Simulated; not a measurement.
Input and command of a plane-wave DFT calculation:

```yaml
crystal:
  lattice:
    - [8.5367583511, 0.0, 0.0]
    - [-4.2683791756, 7.3930495981, 0.0]
    - [0.0, 0.0, 6.0556847588]
  atoms:
    - { symbol: Tl, position: [0.1803235333, 0.3606470665, 0.7354608586] }
    - { symbol: Tl, position: [0.1803235333, 0.8196764667, 0.7354608586] }
    - { symbol: Tl, position: [0.6666666667, 0.3333333333, 0.7144051136] }
    - { symbol: Tl, position: [0.6393529335, 0.8196764667, 0.7354608586] }
    - { symbol: Tl, position: [0.3606470665, 0.1803235333, 0.2645391414] }
    - { symbol: Tl, position: [0.3333333333, 0.6666666667, 0.2855948864] }
    - { symbol: Tl, position: [0.8196764667, 0.1803235333, 0.2645391414] }
    - { symbol: Tl, position: [0.8196764667, 0.6393529335, 0.2645391414] }
    - { symbol: S, position: [0.0, 0.0, 0.0] }
    - { symbol: S, position: [0.0, 0.5, 0.0] }
    - { symbol: S, position: [0.5, 0.0, 0.0] }
    - { symbol: S, position: [0.5, 0.5, 0.0] }
    - { symbol: Na, position: [0.0, 0.0, 0.5] }
basis:
  ecutwfc: 420
kpoints:
  mp_grid: { grid: [6, 6, 6] }
hamiltonian:
  xc: pbe
  dispersion: d3bj
scf:
  occupations: { method: gaussian, width: 0.1 }
output:
  forces: true
  stress: true
  eigenvalues: true
relax:
  adjacent_minimum: "off"
  f_tol: 0.025
  max_steps: 60
  cell: { stress_tol: 0.12 }
```

```bash
dft run input.yaml --threads 2 --pin off --max-ram 5120MiB --backend cpu --events-out ev --progress --plain --runs-dir out
```

Processor: Arm Neoverse V2, 2 threads, on a host shared with other jobs.

**Question.** How long does it run, and how much memory does it take?

**Answer.** About 65 s on 2 threads of Arm Neoverse V2, with other jobs on the host, peak memory 1.2 GiB. It solves 83 bands at 34 k points (the mesh reduced by the symmetry that the task leaves, which can be less than the crystal's) with about 7503 plane waves (on the last cell), in 12 SCF iterations over 2 ionic steps.
